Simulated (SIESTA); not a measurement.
Crystal: SnS2 (Berndtite-2T).

```xyz
3
Lattice="3.6390 0.0000 0.0000 -1.8195 3.1515 0.0000 0.0000 0.0000 5.8680" Properties=species:S:1:pos:R:3 pbc="T T T"
Sn    0.0000    0.0000    0.0000
S     1.8195    1.0505    4.4010
S     0.0000    2.1010    1.4670
```

| Item | Value |
| --- | --- |
| Program | SIESTA 5.4.2 |
| Task | relaxation of cell and atoms |
| Functional | LDA |
| Potentials or basis | PseudoDojo 0.4 standard (LDA files) |
| Basis | DZP (energy shift 0.002 Ry) |
| Grid cutoff | 750 Ry |
| Energy shift | 0.002 Ry |
| k mesh | 6 × 6 × 4 |
| Occupations | fermi-dirac, width 0.05 eV |
| Spin | no spin polarisation |

At the start: pressure 1.4 GPa; volume 22.43 Å³/atom.

Task: How do energy, volume and symmetry change on relaxing?

Result: Over 16 steps the energy falls by 20.9 meV/atom and the volume is 21.21 Å³/atom (-5.4 %); space group P-3m1 (No. 164, to 0.05 Å).

Step by step:
| step | energy change (eV) | largest force (eV/Å) | pressure (GPa) | volume (Å³) |
| --- | --- | --- | --- | --- |
| 1 | 0.0000 | 0.4991 | 1.43 | 67.30 |
| 2 | -0.0096 | 0.3650 | 0.80 | 67.40 |
| 3 | -0.0208 | 0.0565 | -0.61 | 67.58 |
| 4 | -0.0143 | 0.1811 | -1.71 | 67.97 |
| 5 | -0.0549 | 0.0897 | -0.30 | 64.53 |
| 6 | -0.0575 | 0.1253 | 1.39 | 63.01 |
| 7 | -0.0523 | 0.0820 | -0.42 | 64.89 |
| 8 | -0.0554 | 0.0023 | 1.55 | 62.11 |
| 9 | 0.1789 | 0.0556 | 9.68 | 55.46 |
| 10 | 0.2811 | 0.0266 | 12.88 | 54.10 |
| 11 | 0.0372 | 0.0557 | 5.06 | 58.19 |
| 12 | -0.0613 | 0.0838 | 0.15 | 63.08 |
| 13 | -0.0624 | 0.0008 | 0.32 | 63.29 |
| 14 | -0.0625 | 0.0068 | 0.25 | 63.31 |
| 15 | -0.0627 | 0.0027 | 0.09 | 63.51 |
| 16 | -0.0628 | 0.0003 | 0.01 | 63.64 |

Final structure:
```
Sn S
1.0
     3.67593    0.00000    0.00000
    -1.83797    3.18345    0.00000
     0.00000    0.00000    5.43807
Sn S
1 2
Direct
  0.00000 0.00000 0.00000
  0.66667 0.33333 0.72682
  0.33333 0.66667 0.27318
```

Caveat: semicore shells carry a single zeta, which can move pressures by several GPa and volumes by a few percent; the basis of atomic orbitals isn't converged, which shifts pressures, moduli and gaps.

Time and hardware: the LDA cell relaxation behind this (3 atoms in its input) needed 10 min of wall time on one thread of Arm Neoverse V2. The command was `siesta SnS2.fdf > SnS2.out 2>&1`. The host was shared, so the time is rough.
